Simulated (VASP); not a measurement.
# Ti2C (R-3m) in VASP: notebook

The runs below take Ti2C through single point, with LDA.

Program: VASP 6.6.1. These are calculated values, not measurements. Logs are shortened: lines on timing, memory, paths and dates and some standing lists are left out, and cuts for length are marked.

## Step 1: Starting point

The structure is trigonal, space group R-3m (No. 166). Conventional cell: a = 3.081 Å, b = 3.081 Å, c = 14.441 Å, α = 90.00°, β = 90.00°, γ = 120.00°. Ti (site symmetry 3m) has 3 C at 2.11 Å as nearest neighbours. Around C (site symmetry -3m) lie 6 Ti at 2.11 Å.

The cell comes from a database or a generator and needn't be the stable form of this composition.

## Step 2: Single point, LDA

The input, INCAR:

```
PREC = Accurate ; ENCUT = 400
EDIFF = 1E-6 ; ISMEAR = 0
SIGMA = 0.05 ; LREAL = False
LASPH = True ; NELM = 100
ALGO = Normal ; ISIF = 2
LWAVE = False ; LCHARG = False
GGA = CA ; ADDGRID = False
```

The input, KPOINTS:

```
regular mesh
0
Gamma
  6 6 6
```

The input, POSCAR:

```
Ti2C
1.0
    1.5406981810      0.8895225095      4.8137698526
   -1.5406981810      0.8895225095      4.8137698526
    0.0000000000     -1.7790450191      4.8137698526
Ti C
2 1
Direct
    0.7545021700      0.7545021700      0.7545021700
    0.2454978300      0.2454978300      0.2454978300
    0.5000000000      0.5000000000      0.5000000000
```

Potentials or basis: VASP PAW LDA potentials, release 64 (Ti_sv, C).

The run is started by

```console
$ cat potpaw_LDA.64/Ti_sv/POTCAR potpaw_LDA.64/C/POTCAR > POTCAR
$ mpirun -np 1 vasp_std > vasp.out
```

OUTCAR:

```text
PREC = Accurate
   ENCUT = 400
   EDIFF = 1E-6
   ISMEAR = 0
   LREAL = False
   LASPH = True
   NELM = 100
   ISIF = 2
   GGA = CA

 Found     32 irreducible k-points:

 Following reciprocal coordinates:
            Coordinates               Weight
  0.000000  0.000000  0.000000      1.000000
  0.166667  0.000000 -0.000000      6.000000
  0.333333  0.000000 -0.000000      6.000000
  0.500000  0.000000  0.000000      3.000000
  0.166667  0.166667 -0.000000      6.000000
  0.333333  0.166667  0.000000     12.000000
   k-points           NKPTS =     32   k-points in BZ     NKDIM =     32   number of bands    NBANDS=     18
   number of dos      NEDOS =    301   number of ions     NIONS =      3
   total plane-waves  NPLWV =  46656
   dimension x,y,z NGX =    36 NGY =   36 NGZ =   36
   dimension x,y,z NGXF=    72 NGYF=   72 NGZF=   72
   ions per type =               2   1
   NGX,Y,Z   is equivalent  to a cutoff of  11.66, 11.66, 11.66 a.u.
   NGXF,Y,Z  is equivalent  to a cutoff of  23.32, 23.32, 23.32 a.u.
 SYSTEM =  unknown system
   PREC   = accura    normal or accurate (medium, high low for compatibility)
   ISTART =      0    job   : 0-new  1-cont  2-samecut
   ICHARG =      2    charge: 1-file 2-atom 10-const
   ISPIN  =      1    spin polarized calculation?
   LNONCOLLINEAR =      F non collinear calculations
   LSORBIT =      F    spin-orbit coupling
   LASPH  =      T    aspherical Exc in radial PAW
   ENCUT  =  400.0 eV  29.40 Ry    5.42 a.u.   8.37  8.37  8.37*2*pi/ulx,y,z
   NELM   =    100;   NELMIN=  2; NELMDL= -5     # of ELM steps
   EDIFF  = 0.1E-05   stopping-criterion for ELM
   LREAL  =      F    real-space projection
   EDIFFG = 0.1E-04   stopping-criterion for IOM
   NSW    =      0    number of steps for IOM
   IBRION =     -1    ionic relax: 0-MD 1-quasi-New 2-CG
   NFREE  =      0    steps in history (QN), initial steepest desc. (CG)
   ISIF   =      2    stress and relaxation
   ISYM   =      2    0-nonsym 1-usesym 2-fastsym
   POTIM  = 0.5000    time-step for ionic-motion
   TEBEG  =    0.0;   TEEND  =   0.0 temperature during run
   PSTRESS=    0.0 pullay stress
   NELECT =      28.0000    total number of electrons
   NUPDOWN=      -1.0000    fix difference up-down
   EMIN   =  10.00;   EMAX   =-10.00  energy-range for DOS
   EFERMI =   0.00;   METHOD = LEGACY
   ISMEAR =     0;   SIGMA  =   0.05  broadening in eV -4-tet -1-fermi 0-gaus
   EFERMI_NEDOS =   21; number of points for ismear=-14 and -15
   IALGO  =     38    algorithm
   IMIX   =      4    mixing-type and parameters
     AMIX     =   0.40;   BMIX     =  1.00
     AMIX_MAG =   1.60;   BMIX_MAG =  1.00
  volume/ion in A,a.u.               =      13.19        89.04
  Fermi-wavevector in a.u.,A,eV,Ry     =   1.458670  2.756487 28.949376  2.127719
  Thomas-Fermi vector in A             =   2.575328
   LORBIT       =      0    0 simple, 1 ext, 2 COOP (PROOUT), +10 PAW based schemes
   GGA     = CA    functional components
   LHFCALC =     F    Hartree Fock is set to
   AEXX    =    0.0000 exact exchange contribution
   IVDW    =     0    specifies the selected vdW correction
   LEPSILON=     F    determine dielectric tensor
   LRPA    =     F    only Hartree local field effects (RPA)
 non-spin polarized calculation
 Gauss-broadening in eV      SIGMA  =   0.05
  energy-cutoff  :      400.00
  volume of cell :       39.58
 maximum number of plane-waves:       734
 NGX is ok and might be reduce to    36
   NGX = 17   NGY = 17   NGZ = 17

 number of electron      27.9999999 magnetization

 Free energy of the ion-electron system (eV)
  ---------------------------------------------------
  ext. energy  EPLUGINS =         0.00000000
  ---------------------------------------------------
  free energy    TOTEN  =       -29.26235089 eV

  energy without entropy =      -29.25661428  energy(sigma->0) =      -29.25948259

 E-fermi :   8.1707     XC(G=0): -12.0976

 val. band max:        8.1604975149   @ k =   0.5000   0.3333   0.1667
 cond. band min:       8.1825432005   @ k =   0.1667   0.0000  -0.0000
 fundamental gap:      0.0220456856
 Fermi energy:         8.1706873255

 k-point     1 :       0.0000    0.0000    0.0000
  band No.  band energies     occupation
      1     -47.8806      2.00000
      2     -47.7738      2.00000
      3     -24.8571      2.00000
      4     -24.3260      2.00000
      5     -24.3260      2.00000
      6     -24.2785      2.00000
[... 10 lines left out ...]
     17      10.0664      0.00000
     18      10.0664      0.00000

 k-point     2 :       0.1667    0.0000   -0.0000
  band No.  band energies     occupation
      1     -47.8626      2.00000
      2     -47.7698      2.00000
      3     -24.8102      2.00000
      4     -24.4151      2.00000
      5     -24.3465      2.00000
      6     -24.3355      2.00000
[... 10 lines left out ...]
     17       9.4032      0.00000
     18      10.1838      0.00000

 k-point     3 :       0.3333    0.0000   -0.0000
  band No.  band energies     occupation
      1     -47.8209      2.00000
      2     -47.7658      2.00000
      3     -24.7058      2.00000
      4     -24.5842      2.00000
      5     -24.4938      2.00000
      6     -24.3870      2.00000
[... 10 lines left out ...]
     17      10.0500      0.00000
     18      10.8008      0.00000

 k-point     4 :       0.5000    0.0000    0.0000
  band No.  band energies     occupation
      1     -47.7894      2.00000
      2     -47.7735      2.00000
      3     -24.6919      2.00000
      4     -24.6444      2.00000
      5     -24.5037      2.00000
      6     -24.4550      2.00000
[... 10 lines left out ...]
     17      10.8240      0.00000
     18      10.9746      0.00000

 k-point     5 :       0.1667    0.1667   -0.0000
  band No.  band energies     occupation
      1     -47.8613      2.00000
      2     -47.7713      2.00000
      3     -24.8054      2.00000
      4     -24.4152      2.00000
      5     -24.3579      2.00000
      6     -24.3521      2.00000
[... 10 lines left out ...]
     17       9.7654      0.00000
     18       9.9564      0.00000

 k-point     6 :       0.3333    0.1667    0.0000
  band No.  band energies     occupation
      1     -47.8310      2.00000
      2     -47.7672      2.00000
      3     -24.7378      2.00000
      4     -24.5290      2.00000
      5     -24.4827      2.00000
      6     -24.3690      2.00000
[... 10 lines left out ...]
     17       9.8763      0.00000
     18      10.5241      0.00000

 [... further k-points ...]

------------------------ aborting loop because EDIFF is reached ----------------------------------------

  FORCE on cell =-STRESS in cart. coord.  units (eV):
  Direction    XX          YY          ZZ          XY          YZ          ZX
  --------------------------------------------------------------------------------------
  -------------------------------------------------------------------------------------
  Total       -2.5328151     -2.5328151     -2.2597535      0.0000000      0.0000000      0.0000000
  in kB     -102.5186753   -102.5186753    -91.4661858      0.0000000      0.0000000      0.0000000
  external PRESSURE =     -98.8345121 kB  Pullay stress =       0.0000000 kB

 VOLUME and BASIS-vectors are now :
 -----------------------------------------------------------------------------
  energy-cutoff  :      400.00
  volume of cell :       39.58
      direct lattice vectors                 reciprocal lattice vectors
     1.540698181  0.889522510  4.813769853     0.324528195  0.187366441  0.069245798
    -1.540698181  0.889522510  4.813769853    -0.324528195  0.187366441  0.069245798
     0.000000000 -1.779045019  4.813769853     0.000000000 -0.374732882  0.069245798

 POSITION                                       TOTAL-FORCE (eV/Angst)
 -----------------------------------------------------------------------------------
      0.00000     -0.00000     10.89600         0.000000     -0.000000      0.355215
      0.00000     -0.00000      3.54531         0.000000      0.000000     -0.355215
      0.00000     -0.00000      7.22065         0.000000     -0.000000     -0.000000
 -----------------------------------------------------------------------------------
    total drift:                               -0.000000      0.000000     -0.000000

  FREE ENERGIE OF THE ION-ELECTRON SYSTEM (eV)
  ---------------------------------------------------
  free  energy   TOTEN  =       -29.2623508932 eV

  energy  without entropy=      -29.2566142818  energy(sigma->0) =      -29.25948259
```

Run time: 29 s. Hardware: 1 thread of AMD EPYC 9R14 (Zen 4), shared host; peak memory 0.14 GiB.

The run converged, but some of its settings lie outside the range that counts as converged, so its numbers aren't taken as properties of the crystal.

Results:

| Property | Result |
| --- | --- |
| Free energy | -29.2624 eV |
| Largest force | 0.355 eV/Å |
| Band gap on the k mesh | none (metal or under the smearing width) |

Caveat: the k mesh is coarse (spacing up to 0.40 Å⁻¹), so the values aren't converged; the cutoff is under 1.25 times the usual one of these potentials, so pressure, stress and relaxed cells hold a basis-set (Pulay) error.

## Step 3: Single point, LDA

INCAR is that of step 2.

KPOINTS is that of step 2.

The input, POSCAR:

```
Ti2C
1.0
    1.5406981810      0.8895225095      4.8137698526
   -1.5406981810      0.8895225095      4.8137698526
    0.0000000000     -1.7790450191      4.8137698526
Ti C
2 1
Direct
    0.7450900000      0.7988020000      0.7202090000
    0.2271710000      0.2861310000      0.2134460000
    0.5076900000      0.5134780000      0.4918170000
```

Potentials or basis: VASP PAW LDA potentials, release 64 (Ti_sv, C).

The run is started by

```console
$ cat potpaw_LDA.64/Ti_sv/POTCAR potpaw_LDA.64/C/POTCAR > POTCAR
$ mpirun -np 1 vasp_std > vasp.out
```

It took 97 s on 1 thread of AMD EPYC 9R14 (Zen 4), shared host; peak memory 0.16 GiB.

The run converged, but some of its settings lie outside the range that counts as converged, so its numbers aren't taken as properties of the crystal.

What came out:

| Quantity | Value |
| --- | --- |
| Free energy | -29.1556 eV |
| Largest force | 1.808 eV/Å |
| Band gap on the k mesh | none (metal or under the smearing width) |

Caveat: the k mesh is coarse (spacing up to 0.40 Å⁻¹), so the values aren't converged; the cutoff is under 1.25 times the usual one of these potentials, so pressure, stress and relaxed cells hold a basis-set (Pulay) error.

## Step 4: Single point, LDA

Changes to INCAR since step 3:

```diff
@@ -1,2 +1,2 @@
-PREC = Accurate ; ENCUT = 400
+PREC = Accurate ; ENCUT = 900
 EDIFF = 1E-6 ; ISMEAR = 0
```

The input, KPOINTS:

```
regular mesh
0
Gamma
  4 4 4
```

The input, POSCAR:

```
Ti2C
1.0
    1.5406981810      0.8895225095      4.8137698526
   -1.5406981810      0.8895225095      4.8137698526
    0.0000000000     -1.7790450191      4.8137698526
Ti C
2 1
Direct
    0.7545021700      0.7545021700      0.7545021700
    0.2454978300      0.2454978300      0.2454978300
    0.5000000000      0.5000000000      0.5000000000
```

Potentials or basis: VASP PAW LDA potentials, release 64 (Ti_sv, C).

The run is started by

```console
$ cat potpaw_LDA.64/Ti_sv/POTCAR potpaw_LDA.64/C/POTCAR > POTCAR
$ mpirun -np 1 vasp_std > vasp.out
```

OUTCAR:

```text
PREC = Accurate
   ENCUT = 900
   EDIFF = 1E-6
   ISMEAR = 0
   LREAL = False
   LASPH = True
   NELM = 100
   ISIF = 2
   GGA = CA

 Found     13 irreducible k-points:

 Following reciprocal coordinates:
            Coordinates               Weight
  0.000000  0.000000  0.000000      1.000000
  0.250000  0.000000 -0.000000      6.000000
  0.500000  0.000000 -0.000000      3.000000
  0.250000  0.250000 -0.000000      6.000000
  0.500000  0.250000 -0.000000     12.000000
 -0.250000  0.250000  0.000000      6.000000
[... 205 lines left out ...]
  Direction    XX          YY          ZZ          XY          YZ          ZX
  --------------------------------------------------------------------------------------
  -------------------------------------------------------------------------------------
  Total       -2.2029248     -2.2029248     -2.2730276      0.0000000      0.0000000      0.0000000
  in kB      -89.1659750    -89.1659750    -92.0034704      0.0000000      0.0000000      0.0000000
  external PRESSURE =     -90.1118068 kB  Pullay stress =       0.0000000 kB

 VOLUME and BASIS-vectors are now :
 -----------------------------------------------------------------------------
  energy-cutoff  :      900.00
  volume of cell :       39.58
      direct lattice vectors                 reciprocal lattice vectors
     1.540698181  0.889522510  4.813769853     0.324528195  0.187366441  0.069245798
    -1.540698181  0.889522510  4.813769853    -0.324528195  0.187366441  0.069245798
     0.000000000 -1.779045019  4.813769853     0.000000000 -0.374732882  0.069245798

 POSITION                                       TOTAL-FORCE (eV/Angst)
 -----------------------------------------------------------------------------------
      0.00000     -0.00000     10.89600        -0.000000     -0.000000      0.326660
      0.00000     -0.00000      3.54531        -0.000000      0.000000     -0.326660
      0.00000     -0.00000      7.22065         0.000000     -0.000000      0.000000
 -----------------------------------------------------------------------------------
    total drift:                                0.000000      0.000000     -0.000000

  FREE ENERGIE OF THE ION-ELECTRON SYSTEM (eV)
  ---------------------------------------------------
  free  energy   TOTEN  =       -29.2862973266 eV

  energy  without entropy=      -29.2817285197  energy(sigma->0) =      -29.28401292
```

stdout:

```text
POSCAR found type information on POSCAR TiC
 POSCAR found :  2 types and       3 ions
 scaLAPACK will be used
 LDA part: xc-table for (Slater(with rela. corr.)+CA(PZ))
 , standard interpolation
 POSCAR, INCAR and KPOINTS ok, starting setup
 FFT: planning ... GRIDC
 FFT: planning ... GRID_SOFT
 FFT: planning ... GRID
 WAVECAR not read
 entering main loop
```

Run time: 37 s. Hardware: 1 thread of AMD EPYC 9R14 (Zen 4), shared host; peak memory 0.23 GiB.

The run converged, but some of its settings lie outside the range that counts as converged, so its numbers aren't taken as properties of the crystal.

Results:

```yaml
Free_energy: -29.2863 eV
Pressure: -9.0 GPa
Largest_force: 0.327 eV/Å
Band_gap_on_the_k_mesh: none (metal or under the smearing width)
```

Caveat: the k mesh is coarse (spacing up to 0.60 Å⁻¹), so the values aren't converged.

## Step 5: For comparison

An earlier run on the cell as given: functional PBE; potentials or basis VASP PAW PBE potentials, release 64 (Ti_sv, C); cutoff 520 eV; k mesh 10 × 10 × 10; occupations fermi-dirac, width 0.05 eV; no spin polarisation.

* Pressure: 0.7 GPa
* Largest force: 0.043 eV/Å
* Band gap on the k mesh: none (metal or under the smearing width)
